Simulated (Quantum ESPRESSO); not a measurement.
# ZnSe (Stilleite) (F-43m) in Quantum ESPRESSO: a series of runs, part 3 of 5

Quantum ESPRESSO 7.5.

## 4. Phonons, PBE

Input file pw.in:

```
&CONTROL
  calculation = 'scf'
  prefix = 'pwscf'
  outdir = './tmp'
  pseudo_dir = './pseudo'
  tprnfor = .true.
  tstress = .true.
  disk_io = 'low'
/
&SYSTEM
  ibrav = 0
  nat = 2
  ntyp = 2
  ecutwfc = 55
  ecutrho = 440
  nbnd = 20
  occupations = 'smearing'
  smearing = 'fd'
  degauss = 0.00367493
/
&ELECTRONS
  conv_thr = 4d-10
  electron_maxstep = 120
  mixing_beta = 0.5
/
ATOMIC_SPECIES
Se    78.9710 Se_pbe_v1.uspp.F.UPF
Zn    65.3800 Zn_pbe_v1.uspp.F.UPF
CELL_PARAMETERS angstrom
   0.0000000000    2.8338000000    2.8338000000
   2.8338000000    0.0000000000    2.8338000000
   2.8338000000    2.8338000000    0.0000000000
ATOMIC_POSITIONS crystal
Se     0.7500000000    0.7500000000    0.7500000000
Zn     0.0000000000    0.0000000000    0.0000000000
K_POINTS automatic
6 6 6 1 1 1
```

Input file relax.in:

```
&CONTROL
  calculation = 'vc-relax'
  prefix = 'pwscf'
  outdir = './tmp'
  pseudo_dir = './pseudo'
  tprnfor = .true.
  tstress = .true.
  disk_io = 'low'
  nstep = 40
  forc_conv_thr = 0.0001
  etot_conv_thr = 1d-06
/
&SYSTEM
  ibrav = 0
  nat = 2
  ntyp = 2
  ecutwfc = 55
  ecutrho = 440
  nbnd = 20
  occupations = 'smearing'
  smearing = 'fd'
  degauss = 0.00367493
/
&ELECTRONS
  conv_thr = 4d-10
  electron_maxstep = 120
  mixing_beta = 0.5
/
&IONS
  ion_dynamics = 'bfgs'
/
&CELL
  cell_dynamics = 'bfgs'
  press = 0
  press_conv_thr = 0.2
/
ATOMIC_SPECIES
Se    78.9710 Se_pbe_v1.uspp.F.UPF
Zn    65.3800 Zn_pbe_v1.uspp.F.UPF
CELL_PARAMETERS angstrom
   0.0000000000    2.8338000000    2.8338000000
   2.8338000000    0.0000000000    2.8338000000
   2.8338000000    2.8338000000    0.0000000000
ATOMIC_POSITIONS crystal
Se     0.7500000000    0.7500000000    0.7500000000
Zn     0.0000000000    0.0000000000    0.0000000000
K_POINTS automatic
6 6 6 1 1 1
```

Input file scf2.in:

```
&CONTROL
  calculation = 'scf'
  prefix = 'pwscf'
  outdir = './tmp'
  pseudo_dir = './pseudo'
  tprnfor = .true.
  tstress = .true.
  disk_io = 'low'
/
&SYSTEM
  ibrav = 0
  nat = 2
  ntyp = 2
  ecutwfc = 55
  ecutrho = 440
  nbnd = 20
  occupations = 'fixed'
/
&ELECTRONS
  conv_thr = 1d-13
  electron_maxstep = 120
  mixing_beta = 0.5
  startingpot = 'file'
  startingwfc = 'file'
/
ATOMIC_SPECIES
Se    78.9710 Se_pbe_v1.uspp.F.UPF
Zn    65.3800 Zn_pbe_v1.uspp.F.UPF
CELL_PARAMETERS angstrom
   0.0000000000    2.8661857280    2.8661857280
   2.8661857280    0.0000000000    2.8661857280
   2.8661857280    2.8661857280    0.0000000000
ATOMIC_POSITIONS crystal
Se     0.7500000000    0.7500000000    0.7500000000
Zn     0.0000000000    0.0000000000    0.0000000000
K_POINTS automatic
6 6 6 1 1 1
```

Input file ph.in:

```
phonons of ZnSe
&INPUTPH
  prefix = 'pwscf'
  outdir = './tmp'
  tr2_ph = 1d-16
  fildyn = 'dyn'
  niter_ph = 60
  alpha_mix(1) = 0.7
  epsil = .true.
/
0.0000000000 0.0000000000 0.0000000000
```

Input file dynmat.in:

```
&INPUT
  fildyn = 'dyn'
  asr = 'crystal'
  lperm = .true.
  filout = 'dynmat.disp'
  fileig = 'dynmat.eig'
/
```

Input file dynmat_lo.in:

```
&INPUT
  fildyn = 'dyn'
  asr = 'crystal'
  filout = 'dynmat_lo.disp'
  fileig = 'dynmat_lo.eig'
  q(1) = 0
  q(2) = 0
  q(3) = 1
/
```

Potentials or basis: SSSP 1.3 efficiency PBE.

The run is started by

```bash
OMP_NUM_THREADS=1 pw.x -in pw.in > pw.out
OMP_NUM_THREADS=1 pw.x -in relax.in > relax.out
OMP_NUM_THREADS=1 pw.x -in scf2.in > scf2.out
OMP_NUM_THREADS=1 ph.x -in ph.in > ph.out
OMP_NUM_THREADS=1 dynmat.x -in dynmat.in > dynmat.out
OMP_NUM_THREADS=1 dynmat.x -in dynmat_lo.in > dynmat_lo.out
```

pw.out:

```text
This program is part of the open-source Quantum ESPRESSO suite
     for quantum simulation of materials; please cite
[... 9 lines left out ...]
     --------------------
     sticks:   dense  smooth     PW     G-vecs:    dense   smooth      PW
     Sum        1735     859    265                47831    16865    2891

     Using Slab Decomposition

     bravais-lattice index     =            0
     lattice parameter (alat)  =       7.5733  a.u.
     unit-cell volume          =     307.1384 (a.u.)^3
     number of atoms/cell      =            2
     number of atomic types    =            2
     number of electrons       =        26.00
     number of Kohn-Sham states=           20
     kinetic-energy cutoff     =      55.0000  Ry
     charge density cutoff     =     440.0000  Ry
     scf convergence threshold =      4.0E-10
     mixing beta               =       0.5000
     number of iterations used =            8  plain     mixing
     Exchange-correlation= SLA  PW   PBE  PBE
                           (   1   4   3   4   0   0   0)

     celldm(1)=   7.573263  celldm(2)=   0.000000  celldm(3)=   0.000000
     celldm(4)=   0.000000  celldm(5)=   0.000000  celldm(6)=   0.000000

     crystal axes: (cart. coord. in units of alat)
               a(1) = (   0.000000   0.707107   0.707107 )
               a(2) = (   0.707107   0.000000   0.707107 )
               a(3) = (   0.707107   0.707107   0.000000 )

     reciprocal axes: (cart. coord. in units 2 pi/alat)
               b(1) = ( -0.707107  0.707107  0.707107 )
               b(2) = (  0.707107 -0.707107  0.707107 )
               b(3) = (  0.707107  0.707107 -0.707107 )

     PseudoPot. # 1 for Se read from file:
     Se_pbe_v1.uspp.F.UPF
     Pseudo is Ultrasoft + core correction, Zval =  6.0
     Generated by new atomic code, or converted to UPF format
     Using radial grid of  877 points,  6 beta functions with:
                l(1) =   0
                l(2) =   0
                l(3) =   1
                l(4) =   1
                l(5) =   2
                l(6) =   2
     Q(r) pseudized with  8 coefficients,  rinner =    1.300   1.300   1.300
                                                       1.300   1.300

     PseudoPot. # 2 for Zn read from file:
     Zn_pbe_v1.uspp.F.UPF
     Pseudo is Ultrasoft, Zval = 20.0
     Generated by new atomic code, or converted to UPF format
     Using radial grid of  943 points,  6 beta functions with:
                l(1) =   0
                l(2) =   0
                l(3) =   1
                l(4) =   1
                l(5) =   2
                l(6) =   2
     Q(r) pseudized with  8 coefficients,  rinner =    1.100   1.100   1.100
                                                       1.100   1.100

     atomic species   valence    mass     pseudopotential
     Se                6.00    78.97100     Se( 1.00)
     Zn               20.00    65.38000     Zn( 1.00)

     24 Sym. Ops. (no inversion) found

   Cartesian axes

     site n.     atom                  positions (alat units)
         1        Se     tau(   1) = (   1.0606602   1.0606602   1.0606602  )
         2        Zn     tau(   2) = (   0.0000000   0.0000000   0.0000000  )

     number of k points=    28  Fermi-Dirac smearing, width (Ry)=  0.0037
                       cart. coord. in units 2pi/alat
        k(    1) = (   0.0589256   0.0589256   0.0589256), wk =   0.0185185
        k(    2) = (   0.1767767   0.1767767  -0.0589256), wk =   0.0555556
        k(    3) = (   0.2946278   0.2946278  -0.1767767), wk =   0.0555556
        k(    4) = (  -0.2946278  -0.2946278   0.4124790), wk =   0.0555556
        k(    5) = (  -0.1767767  -0.1767767   0.2946278), wk =   0.0555556
        k(    6) = (  -0.0589256  -0.0589256   0.1767767), wk =   0.0555556
[... 20 lines left out ...]
        k(   27) = (   0.2946278   0.2946278   0.2946278), wk =   0.0185185
        k(   28) = (  -0.2946278  -0.2946278   0.8838835), wk =   0.0555556

     Dense  grid:    47831 G-vectors     FFT dimensions: (  54,  54,  54)

     Smooth grid:    16865 G-vectors     FFT dimensions: (  36,  36,  36)

     Initial potential from superposition of free atoms

     starting charge      25.9998, renormalised to      26.0000
     Starting wfcs are   17 randomized atomic wfcs +    3 random wfcs

     Self-consistent Calculation

     iteration #  1     ecut=    55.00 Ry     beta= 0.50
     Davidson diagonalization with overlap
     ethr =  1.00E-02,  avg # of iterations =  5.2

     Threshold (ethr) on eigenvalues was too large:
     Diagonalizing with lowered threshold

     Davidson diagonalization with overlap
     ethr =  2.85E-04,  avg # of iterations =  1.7

     total energy              =    -505.23973366 Ry
     estimated scf accuracy    <       0.07326959 Ry
[... 50 lines left out ...]
     iteration #  9     ecut=    55.00 Ry     beta= 0.50
     Davidson diagonalization with overlap
     ethr =  2.79E-12,  avg # of iterations =  5.1

     End of self-consistent calculation

          k = 0.0589 0.0589 0.0589 (  2097 PWs)   bands (ev):

  -118.8768 -73.0446 -73.0446 -73.0446  -6.8672  -0.1849  -0.1798  -0.1798
     0.1836   0.1836   5.6086   6.2830   6.2830   8.2470  12.0912  12.2800
    12.2800  16.7291  17.3547  17.3547
[... 87 lines left out ...]
  -118.8768 -73.0447 -73.0447 -73.0446  -5.8733  -0.1450   0.0554   0.0620
     0.2286   0.3535   1.6795   4.0121   4.2405   9.5279  10.0904  16.3579
    17.0373  17.5195  20.1318  20.6935

          k =-0.5303 0.1768-0.0589 (  2118 PWs)   bands (ev):

  -118.8768 -73.0447 -73.0447 -73.0446  -6.0018  -0.1149  -0.0087   0.0515
     0.2145   0.2811   2.0115   3.9645   4.5064  10.2971  11.0909  13.8324
    15.8219  17.0617  19.9579  20.5113

          k =-0.4125 0.0589 0.0589 (  2103 PWs)   bands (ev):
[... 61 lines left out ...]
  -118.8768 -73.0447 -73.0447 -73.0446  -6.0448  -0.0920  -0.0636   0.1646
     0.1951   0.3548   1.3808   4.2926   5.2305  10.0288  12.2109  13.5022
    14.8274  17.3957  18.1252  18.9746

     the Fermi energy is     7.2559 ev

!    total energy              =    -505.26071793 Ry
     estimated scf accuracy    <          1.6E-10 Ry
     smearing contrib. (-TS)   =      -0.00000000 Ry
     internal energy E=F+TS    =    -505.26071793 Ry

     The total energy is F=E-TS. E is the sum of the following terms:
     one-electron contribution =    -470.04156488 Ry
     hartree contribution      =     241.34802668 Ry
     xc contribution           =     -71.95269205 Ry
     ewald contribution        =    -204.61448768 Ry

     convergence has been achieved in   9 iterations

     Forces acting on atoms (cartesian axes, Ry/au):

     atom    1 type  1   force =     0.00000000    0.00000000   -0.00000000
     atom    2 type  2   force =    -0.00000000   -0.00000000    0.00000000

     Total force =     0.000000     Total SCF correction =     0.000000

     Computing stress (Cartesian axis) and pressure

          total   stress  (Ry/bohr**3)                   (kbar)     P=       21.64
   0.00014714  -0.00000000  -0.00000000           21.64       -0.00       -0.00
  -0.00000000   0.00014714  -0.00000000           -0.00       21.64       -0.00
  -0.00000000  -0.00000000   0.00014714           -0.00       -0.00       21.64

=------------------------------------------------------------------------------=
   JOB DONE.
=------------------------------------------------------------------------------=
```

relax.out:

```text
This program is part of the open-source Quantum ESPRESSO suite
     for quantum simulation of materials; please cite
[... 9 lines left out ...]
     --------------------
     sticks:   dense  smooth     PW     G-vecs:    dense   smooth      PW
     Sum        1735     859    265                47831    16865    2891
[... 1918 lines left out ...]
   0.00000292  -0.00000000  -0.00000000            0.43       -0.00       -0.00
  -0.00000000   0.00000292   0.00000000           -0.00        0.43        0.00
   0.00000000  -0.00000000   0.00000292            0.00       -0.00        0.43

=------------------------------------------------------------------------------=
   JOB DONE.
=------------------------------------------------------------------------------=
```

scf2.out:

```text
This program is part of the open-source Quantum ESPRESSO suite
     for quantum simulation of materials; please cite
[... 9 lines left out ...]
     --------------------
     sticks:   dense  smooth     PW     G-vecs:    dense   smooth      PW
     Sum        1789     889    271                49757    17477    2975
[... 329 lines left out ...]
   0.00000295  -0.00000000  -0.00000000            0.43       -0.00       -0.00
  -0.00000000   0.00000295  -0.00000000           -0.00        0.43       -0.00
  -0.00000000  -0.00000000   0.00000295           -0.00       -0.00        0.43

=------------------------------------------------------------------------------=
   JOB DONE.
=------------------------------------------------------------------------------=
```

It took 9.6 min on 1 thread of Intel Xeon 6975P-C (Granite Rapids), shared host; peak memory 0.24 GiB.

What came out:

| Item | Value |
| --- | --- |
| Free energy | -6874.4335 eV |
| Relaxed volume | 23.55 Å³/atom |
| Relaxed cell | a = 4.053 Å, b = 4.053 Å, c = 4.053 Å, α = 60.00°, β = 60.00°, γ = 60.00° |
| Space group after relaxing (to 0.05 Å) | F-43m (No. 216) |
| Pressure after relaxing | 0.0 GPa |
| Electronic dielectric tensor (diagonal) | 7.35 |
| Born charges (mean of the diagonal) | Se -2.11; Zn +2.11 e |
| Highest phonon frequency at Γ, LO-TO splitting left out | 195 cm⁻¹ |
| Static dielectric tensor (diagonal) | 10.76 |

Step by step:
```
step  energy change (eV)  largest force (eV/Å)  pressure (GPa)  volume (Å³)
   1              0.0000                0.0000            2.16        45.51
   2             -0.0056                0.0000            1.42        46.02
   3             -0.0092                0.0000            0.66        46.58
   4             -0.0102                0.0000            0.03        47.07
   5             -0.0102                0.0000            0.00        47.09
```

Final structure:
```cif
data_structure
_symmetry_space_group_name_H-M 'P 1'
_symmetry_Int_Tables_number 1
_cell_length_a 4.0534
_cell_length_b 4.0534
_cell_length_c 4.0534
_cell_angle_alpha 60.000
_cell_angle_beta 60.000
_cell_angle_gamma 60.000
_cell_volume 47.09
loop_
_atom_site_label
_atom_site_type_symbol
_atom_site_fract_x
_atom_site_fract_y
_atom_site_fract_z
_atom_site_occupancy
Se1 Se 0.75000 0.75000 0.75000 1
Zn1 Zn 0.00000 0.00000 0.00000 1
```

Phonon frequencies in cm⁻¹ (negative: imaginary):
```csv
q point,frequencies
"(0.000, 0.000, 0.000)",-4 -4 -4 195 195 195
```

Electronic dielectric tensor:
```
7.35 0.00 0.00
0.00 7.35 0.00
0.00 0.00 7.35
```

Born effective charge tensors (e):
atom 1, Se
```
-2.11  0.00  0.00
 0.00 -2.11  0.00
 0.00  0.00 -2.11
```
atom 2, Zn
```
2.11 0.00 0.00
0.00 2.11 0.00
0.00 0.00 2.11
```

Optical modes at Γ, degenerate ones joined, polar ones without the macroscopic field:
```
cm⁻¹  components  symmetry     active in  IR intensity, summed ((D/Å)²/amu)
 195           3        T2  IR and Raman                               8.60
```

Zone-centre frequencies without and with the macroscopic field along z (cm⁻¹):
```
                optical modes in rising order
       without                    195 195 195
with the field                    195 195 236
```

Static dielectric tensor, electrons and zone-centre modes:
```
10.76  0.00  0.00
 0.00 10.76  0.00
 0.00  0.00 10.76
```

[end of part 3 of 5]
